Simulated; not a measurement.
## Bands of MoSe$_{2}$

```yaml
crystal:
  lattice:
    - [1.64600, 0.95032, 6.46400]
    - [-1.64600, 0.95032, 6.46400]
    - [0.00000, -1.90064, 6.46400]
  atoms:
    - { symbol: Mo, position: [0.66670, 0.66670, 0.66670] }
    - { symbol: Se, position: [0.25037, 0.25037, 0.25037] }
    - { symbol: Se, position: [0.41670, 0.41670, 0.41670] }
```

Atoms are numbered in the order listed.

The cell comes from COD entry 1528933, which wasn't checked; take it as a given geometry.

The calculation used an electronic-structure code, DFT, LDA, all-electron LAPW, scalar-relativistic.

Numerical set-up: a Γ-centred 13×13×13 k mesh, Fermi–Dirac smearing of 0.08 eV, basis error target 1 meV/atom, no spin polarisation.

Points in fractions of the reciprocal vectors of this cell: Γ (0, 0, 0), T (-0.5, -0.5, -0.5), H2 (-0.5, -0.181, -0.819), H0 (-0.181, 0.181, -0.5), L (0, 0, -0.5), S0 (0, 0.341, -0.341), S2 (-0.341, 0, -0.659), F (-0.5, 0, -0.5). The path joins them by straight lines in the order Γ–T–H2–H0–L–Γ–S0–S2–F; legs that retrace an earlier one aren't tabulated. Energies are in eV from the top of the valence band.

**Question.** Is there a gap, and where are the band edges?

**Answer.** 0.84 eV, indirect from T (-0.5, -0.5, -0.5) to the line Γ–S0 (0, 0.341, -0.341).

**Question.** List the levels between -14 and 6.5 eV at the symmetry points.

**Answer.** 
Γ: -13.64, -6.67, -2.94 (×2), -1.88 (×2), -1.12, -0.89, 2.34 (×2), 2.82 (×2), 4.99
T: -5.65, -3.35, -2.95 (×2), -1.85 (×2), 0.00, 2.45 (×2), 2.68 (×2), 5.44
H2: -12.93, -12.80, -5.81, -5.24, -4.64, -4.09, -3.57, -2.53, -0.61, 0.88, 2.12, 2.78, 3.96, 5.90
H0: -12.93, -12.80, -5.81, -5.24, -4.64, -4.09, -3.57, -2.53, -0.61, 0.88, 2.12, 2.78, 3.96, 5.90
L: -13.23, -12.90, -6.46, -5.35, -4.67, -3.56, -2.07, -1.35, -1.21, 1.38, 1.73, 3.37, 3.53, 4.86
S0: -12.93, -12.80, -5.82, -5.21, -4.69, -4.10, -3.51, -2.57, -0.59, 0.86, 2.12, 2.77, 3.98, 5.77
S2: -12.93, -12.80, -5.82, -5.21, -4.69, -4.10, -3.51, -2.57, -0.59, 0.86, 2.12, 2.77, 3.98, 5.77
F: -13.15, -13.00, -6.33, -5.52, -4.36, -3.48, -2.64, -1.41, -1.18, 1.33, 1.86, 2.86, 3.98, 5.59

Kohn–Sham gaps of semilocal functionals usually fall short of measured ones.

The run behind this (3 atoms in its input) took 4 min on one thread of Intel Xeon Platinum 8488C (Sapphire Rapids), with a peak memory of 1.2 GiB. The command was `dft run input.yaml --threads 1 --pin off --max-ram 6144MiB --backend cpu --events-out ev --progress --plain --runs-dir out`. The host was shared with other jobs. The program was a development build.
